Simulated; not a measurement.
# ZnCdSeS (P3m1): reference runs, part 2 of 2

## 3. Single point, PBE (atoms moved at random, drawn with an rms of 0.05 Å)

Input file input.yaml:

```yaml
crystal:
  lattice:
    - [4.1075228786, 0.0, 0.0]
    - [-2.0537614393, 3.5572191595, 0.0]
    - [0.0, 0.0, 6.827649]
  atoms:
    - { symbol: Cd, position: [-0.005574, -0.002439, 0.515664] }
    - { symbol: Se, position: [0.338826, 0.655436, 0.349642] }
    - { symbol: Zn, position: [0.332494, 0.67031, 0.98851] }
    - { symbol: S, position: [0.008689, 0.010287, 0.890163] }
kpoints:
  mp_grid: { grid: [8, 8, 4] }
scf:
  occupations: { method: fermi_dirac, width: 0.05 }
hamiltonian:
  xc: pbe
  pseudopotentials: { kind: all_electron, lapw: { basis_error: 0.001 } }
output:
  forces: true
  stress: true
  eigenvalues: true
  populations: true
```

Potentials or basis: all-electron LAPW, scalar-relativistic.

Started as:

```bash
$ dft run input.yaml --threads 2 --pin off --max-ram 6144MiB --backend cpu --events-out ev --progress --plain --runs-dir out
```

The program printed:

```text
Warning: RAYON_NUM_THREADS=2 ignored (pool sized by the plan → 2); use --threads N
Cd: projections on atomic orbitals take those of the free atom 1s2 2s2 2p6 3s2 3p6 3d10 4s2 4p6 4d10 5s2, of charge +0.00 (hamiltonian.pseudopotentials.projection_atoms)
Se: projections on atomic orbitals take those of the free atom 1s2 2s2 2p6 3s2 3p6 3d10 4s2 4p4, of charge +0.00 (hamiltonian.pseudopotentials.projection_atoms)
Zn: projections on atomic orbitals take those of the free atom 1s2 2s2 2p6 3s2 3p6 3d10 4s2, of charge +0.00 (hamiltonian.pseudopotentials.projection_atoms)
S: projections on atomic orbitals take those of the free atom 1s2 2s2 2p6 3s2 3p4, of charge +0.00 (hamiltonian.pseudopotentials.projection_atoms)
LAPW: plane waves up to 8.972 Å⁻¹, error target 1.0e-3 eV per atom; small_component_spin mean_spin; S in spheres of 1.188 Å, 14 of its electrons in bands, Dirac shells []; Zn in spheres of 1.254 Å, 20 of its electrons in bands, Dirac shells []; Se in spheres of 1.213 Å, 24 of its electrons in bands, Dirac shells []; Cd in spheres of 1.301 Å, 30 of its electrons in bands, Dirac shells [] (how accurate: hamiltonian.pseudopotentials.lapw.basis_error, Limitations)
Engine: dft, aarch64-unknown-linux-gnu
Pseudopotentials: kind: all_electron
Pseudopotential: Cd, LAPW, valence charge 30, lapw/all_electron/scalar/gaussian/Cd, Koelling and Harmon's equation, gaussian nucleus
Pseudopotential: Se, LAPW, valence charge 24, lapw/all_electron/scalar/gaussian/Se, Koelling and Harmon's equation, gaussian nucleus
Pseudopotential: Zn, LAPW, valence charge 20, lapw/all_electron/scalar/gaussian/Zn, Koelling and Harmon's equation, gaussian nucleus
Pseudopotential: S, LAPW, valence charge 14, lapw/all_electron/scalar/gaussian/S, Koelling and Harmon's equation, gaussian nucleus
Functional definition: PBE
  parameter kappa = 0.804
  parameter beta = 0.06672455060314922
  exchange = pbe_x(kappa = kappa, mu = beta*pi^2/3)
  correlation = pbe_c(beta = beta)
Crystal: 4 atoms, lattice volume = 99.761 Å³
Basis set: ecut = 306.6858823614514 eV, 1225 PW (Γ), exchange–correlation at level 2
Bands: 53, of which v1, the nominal top of the filled ones, is band 44 counted from 1 (43 counted from 0)
Symmetry: 1 space group operations
Space group: P1 (ITA 1), of the structure as read, at distance tolerance 4.6e-5 Å
k-points: 132 of 256 (time reversal used)
Non-local potential: Cd, projectors of the file, none
Non-local potential: Se, projectors of the file, none
Non-local potential: Zn, projectors of the file, none
Non-local potential: S, projectors of the file, none
Initial density: superposition of atomic densities (chi_scale 0.1, normalization cell, long waves kept (reshape's long-wave potential 0.18 eV rms))
Initial wavefunctions: plane waves of lowest kinetic energy (no species holds an atomic orbital)
Functional: x = pbe(κ = 0.804, μ = 0.2195149727645171), c = pbe(β = 0.06672455060314922)
iter 1 solved again at ethr=2.73e-3 eV; its pass at ethr=1.00e-1 eV (dr2=2.40e0 eV) is discarded
SCF iter   1: F=—  HF=-278100.234139 eV  |F-HF|=—  |Δ(HF+E_count)|=         —  Δρ=3.42e-2  dr2=2.40e0  ethr=2.73e-3  ⟨swp⟩=2.0  Hψ=43182  notcnv=0
preconditioner: auto → Resta (q_TF=auto, 2.672 Å⁻¹)  ε∞=4.6  [insulator: Δε(μ)=1.219 eV  Ē_g=11.817 eV  σ=0.050 eV  W_gap=1.00  n_scr=34 (ndim 8)  ℏωp=22.3 eV  f_vac=0.218  D(μ)=0.00/eV (n_scr^D=0)  ε∞_Penn≈4.6]
SCF iter   2: F=—  HF=-278099.475165 eV  |F-HF|=—  |Δ(HF+E_count)|=   7.59e-1  Δρ=1.51e-2  dr2=4.43e-1  ethr=2.73e-3  ⟨swp⟩=2.2  Hψ=20602  notcnv=0
SCF iter   3: F=—  HF=-278099.419875 eV  |F-HF|=—  |Δ(HF+E_count)|=   5.53e-2  Δρ=9.12e-3  dr2=1.57e-1  ethr=5.04e-4  ⟨swp⟩=2.0  Hψ=21207  notcnv=0
SCF iter   4: F=—  HF=-278099.361510 eV  |F-HF|=—  |Δ(HF+E_count)|=         —  Δρ=4.20e-3  dr2=2.95e-2  ethr=1.78e-4  ⟨swp⟩=2.0  Hψ=21181  notcnv=0
the basis was enlarged: its passes take 169.8 KiB over the memory plan, 2 of 2 planned eigensolver slots
iter 5 solved again at ethr=3.14e-6 eV; its pass at ethr=3.35e-5 eV (dr2=2.77e-3 eV) is discarded
SCF iter   5: F=—  HF=-278099.362133 eV  |F-HF|=—  |Δ(HF+E_count)|=   6.23e-4  Δρ=1.35e-3  dr2=2.76e-3  ethr=3.14e-6  ⟨swp⟩=2.0  Hψ=34298  notcnv=0
SCF iter   6: F=—  HF=-278099.362594 eV  |F-HF|=—  |Δ(HF+E_count)|=   4.61e-4  Δρ=5.57e-4  dr2=4.58e-4  ethr=3.14e-6  ⟨swp⟩=2.4  Hψ=20120  notcnv=0
SCF iter   7: F=—  HF=-278099.363147 eV  |F-HF|=—  |Δ(HF+E_count)|=   5.53e-4  Δρ=3.09e-4  dr2=1.57e-4  ethr=5.20e-7  ⟨swp⟩=3.0  Hψ=20612  notcnv=0
SCF iter   8: F=—  HF=-278099.363482 eV  |F-HF|=—  |Δ(HF+E_count)|=   3.36e-4  Δρ=7.94e-5  dr2=1.32e-5  ethr=1.79e-7  ⟨swp⟩=3.0  Hψ=21382  notcnv=0
SCF iter   9: F=—  HF=-278099.363516 eV  |F-HF|=—  |Δ(HF+E_count)|=   3.39e-5  Δρ=2.83e-5  dr2=1.55e-6  ethr=1.50e-8  ⟨swp⟩=3.0  Hψ=21645  notcnv=0
SCF iter  10: F=—  HF=-278099.363515 eV  |F-HF|=—  |Δ(HF+E_count)|=   8.09e-7  Δρ=1.79e-5  dr2=4.03e-7  ethr=1.76e-9  ⟨swp⟩=3.0  Hψ=20802  notcnv=0
SCF iter  11: F=-278099.363516 eV  HF=-278099.363516 eV  |F-HF|=1.05e-8  |Δ(HF+E_count)|=   6.95e-7  Δρ=4.70e-6  dr2=3.97e-8  ethr=4.58e-10  ⟨swp⟩=3.0  Hψ=21347  notcnv=0
SCF 1 converged in 11 iterations: F = -278099.363516 eV  dr2 = 3.97e-8
SCF converged after 11 iterations
Free energy (F): -278099.363516 eV
Harris-Foulkes:  -278099.363516 eV  (|F-HF|=1.05e-8)
Internal energy: -278099.363482 eV  (E = F + TS)
E sigma→0 (E₀):  -278099.363499 eV
Entropy (-TS):   -0.000034 eV (-0.008 meV/atom)
Fermi energy:    7.876907 eV
--- Per-component energies (eV) ---
  E_band       = -7824.161865
  E_kinetic    = 287852.274358
  E_xc         = -9253.778877
  E_electrostatic = -556697.858962  (all electrons and nuclei)
  E_smearing   = -0.000034  (= −TS)
  E_closure    = 0.000000  (closes the sum)
  E_atoms      = -278087.365961  (free atoms, spherical and without spin; not in F)
  Σ components = -278099.363516   (vs F -278099.363516, Δ=0.00e0)
  Basis errors (estimates in eV, not in F): energy 3.5e-4 per atom: plane waves 3.1e-4 (1.8e-4 summed), levels above the bands 9.5e-79, relativity 5.4e-8, radial functions 3.6e-5, core shells 4.2e-8; eigenvalues (radial functions only) 1.9e-6; not estimated: angular momenta, meshes, grids; target (lapw.basis_error) 1.0e-3; muffin-tin radii S 1.188 Å, Zn 1.254 Å, Se 1.213 Å, Cd 1.301 Å
--- Forces (eV/Å), atoms counted from 1 ---
  atom   1  Cd     0.27772165    -0.12631109    -0.02275700
  atom   2  Se    -0.29688042     0.17256554     0.09802320
  atom   3  Zn     0.07772116     0.06242560    -0.03273290
  atom   4  S     -0.05856460    -0.10868066    -0.04253067
  max |Σ_I F_I| component: 2.62e-6 eV/Å
--- Stress (GPa, compression-positive) ---
       -0.992227       0.598728       0.458784
        0.598728      -0.086352      -0.134491
        0.458784      -0.134491      -0.112794
  P = ⅓ Tr σ = -0.3971 GPa (-3.971 kbar)
--- Band table (eV; the first three rows and the last of 132) ---
  k-point 0: bands = ["-381.5577", "-381.5571", "-381.5460", "-381.5382", "-381.5361", "-199.4074", "-197.6672", "-142.4526", "-142.4479", "-142.4373", "-138.8989", "-138.8666", "-138.8568", "-117.8342", "-94.1559", "-72.0153", "-72.0035", "-71.9973", "-55.2311", "-55.2296", "-55.2117", "-39.1111", "-39.1040", "-39.0944", "-39.0698", "-39.0696", "-5.3283", "-4.7211", "-0.4076", "-0.3573", "-0.2320", "-0.0917", "-0.0872", "0.9261", "0.9441", "1.1869", "1.2092", "1.2099", "2.5968", "6.1251", "6.2103", "6.9765", "7.5155", "7.5723", "8.1323", "10.0116", "13.1590", "13.2352", "13.4414", "14.6724", "14.8923", "15.4140", "16.8617"]
  k-point 1: bands = ["-381.5577", "-381.5571", "-381.5460", "-381.5382", "-381.5361", "-199.4074", "-197.6672", "-142.4526", "-142.4479", "-142.4373", "-138.8989", "-138.8666", "-138.8568", "-117.8342", "-94.1559", "-72.0153", "-72.0035", "-71.9973", "-55.2311", "-55.2296", "-55.2117", "-39.1111", "-39.1040", "-39.0944", "-39.0698", "-39.0696", "-5.2617", "-4.7979", "-0.4079", "-0.3582", "-0.2882", "-0.0924", "-0.0881", "0.9262", "0.9443", "1.0583", "1.2090", "1.2099", "3.1806", "5.8959", "6.1726", "6.2601", "7.4387", "7.5136", "8.9750", "10.1828", "12.9258", "13.2094", "13.3146", "14.4238", "14.6441", "14.9379", "17.3237"]
  k-point 2: bands = ["-381.5577", "-381.5571", "-381.5460", "-381.5382", "-381.5361", "-199.4074", "-197.6672", "-142.4526", "-142.4479", "-142.4373", "-138.8989", "-138.8666", "-138.8568", "-117.8342", "-94.1559", "-72.0153", "-72.0035", "-71.9973", "-55.2311", "-55.2296", "-55.2117", "-39.1111", "-39.1040", "-39.0944", "-39.0698", "-39.0696", "-5.1590", "-4.9107", "-0.4081", "-0.3626", "-0.3381", "-0.0931", "-0.0890", "0.9262", "0.9442", "0.9766", "1.2088", "1.2098", "4.4243", "4.4388", "6.2234", "6.3170", "7.3542", "7.4526", "9.4242", "10.4908", "12.5198", "13.2691", "13.4190", "14.1705", "14.3631", "14.4276", "17.8861"]
  k-point 131: bands = ["-381.5577", "-381.5571", "-381.5460", "-381.5382", "-381.5361", "-199.4074", "-197.6672", "-142.4526", "-142.4479", "-142.4373", "-138.8989", "-138.8666", "-138.8568", "-117.8342", "-94.1559", "-72.0153", "-72.0035", "-71.9974", "-55.2315", "-55.2298", "-55.2116", "-39.1110", "-39.1040", "-39.0945", "-39.0698", "-39.0694", "-4.7085", "-4.6233", "-0.3203", "-0.2966", "-0.1290", "-0.0240", "0.0919", "1.0418", "1.0589", "1.1682", "1.2314", "1.3303", "2.5877", "3.3963", "5.3929", "5.6922", "5.8360", "6.4681", "10.1934", "10.4149", "11.7609", "12.7354", "14.8211", "15.2050", "15.6062", "15.8757", "17.4875"]
--- Löwdin populations: 4 sites ---
  site symbol       q [e]
     0     Cd     46.7658
     1     Se     35.0480
     2     Zn     28.7635
     3      S     17.0332
  spilling = 0.003043 (of n_electrons = 128.000000)
```

populations.tsv:

```text
# site	symbol	l	j	q
# orbitals = lowdin
# n_electrons = 128.000000
# spilling = 0.003043
# projection_atom_Cd: 1s2 2s2 2p6 3s2 3p6 3d10 4s2 4p6 4d10 5s2
# projection_atom_Se: 1s2 2s2 2p6 3s2 3p6 3d10 4s2 4p4
# projection_atom_Zn: 1s2 2s2 2p6 3s2 3p6 3d10 4s2
# projection_atom_S: 1s2 2s2 2p6 3s2 3p4
0	Cd	0_1S	-	2.000000
0	Cd	0_2S	-	1.999978
0	Cd	0_3S	-	1.999651
0	Cd	0_4S	-	1.994165
0	Cd	0_5S	-	0.792201
0	Cd	1_2P	-	6.000000
0	Cd	1_3P	-	5.999996
0	Cd	1_4P	-	5.999475
0	Cd	2_3D	-	10.000000
0	Cd	2_4D	-	9.980296
1	Se	0_1S	-	1.999999
1	Se	0_2S	-	1.999932
1	Se	0_3S	-	1.998505
1	Se	0_4S	-	1.898553
1	Se	1_2P	-	5.999999
1	Se	1_3P	-	5.999646
1	Se	1_4P	-	5.151544
1	Se	2_3D	-	9.999806
2	Zn	0_1S	-	1.999997
2	Zn	0_2S	-	1.999847
2	Zn	0_3S	-	1.995875
2	Zn	0_4S	-	0.784778
2	Zn	1_2P	-	5.999999
2	Zn	1_3P	-	5.999718
2	Zn	2_3D	-	9.983272
3	S	0_1S	-	1.999982
3	S	0_2S	-	1.998683
3	S	0_3S	-	1.886795
3	S	1_2P	-	5.999808
3	S	1_3P	-	5.147958
```

Wall time 3.9 min (2 threads of Arm Neoverse V1, shared host); peak memory 1.4 GiB.

What came out:

| Quantity | Value |
| --- | --- |
| Free energy | -278099.3635 eV |
| Pressure | -0.4 GPa |
| Largest force | 0.357 eV/Å |
| Band gap on the k mesh | 0.56 eV, direct |
| Loewdin charges | Cd +1.23; Se -1.05; Zn +1.24; S -1.03 e |

Forces on the atoms (eV/Å):
```
Cd   0.278 -0.126 -0.023
Se  -0.297  0.173  0.098
Zn   0.078  0.062 -0.033
S   -0.059 -0.109 -0.043
```

Levels at points of the mesh, in eV from the valence-band top:
```
              k point  band 42  band 43  band 44  band 45  band 46  band 47
   (0.00, 0.00, 0.00)    -0.60    -0.06     0.00     0.56     2.44     5.59
  (0.00, 0.00, -0.50)    -1.26    -0.22    -0.12     1.85     2.92     4.95
  (0.00, -0.50, 0.00)    -2.38    -1.88    -0.79     2.83     3.46     4.63
 (0.00, -0.50, -0.50)    -1.84    -1.69    -1.09     2.50     2.82     4.21
  (-0.50, 0.00, 0.00)    -2.40    -1.80    -0.80     2.74     3.41     4.51
 (-0.50, 0.00, -0.50)    -1.88    -1.71    -1.09     2.49     2.93     4.12
 (-0.50, -0.50, 0.00)    -2.39    -1.73    -0.80     2.80     3.32     4.39
(-0.50, -0.50, -0.50)    -1.88    -1.74    -1.10     2.62     2.84     4.19
```

Caveat: the atomic charges don't sum to the cell's charge.
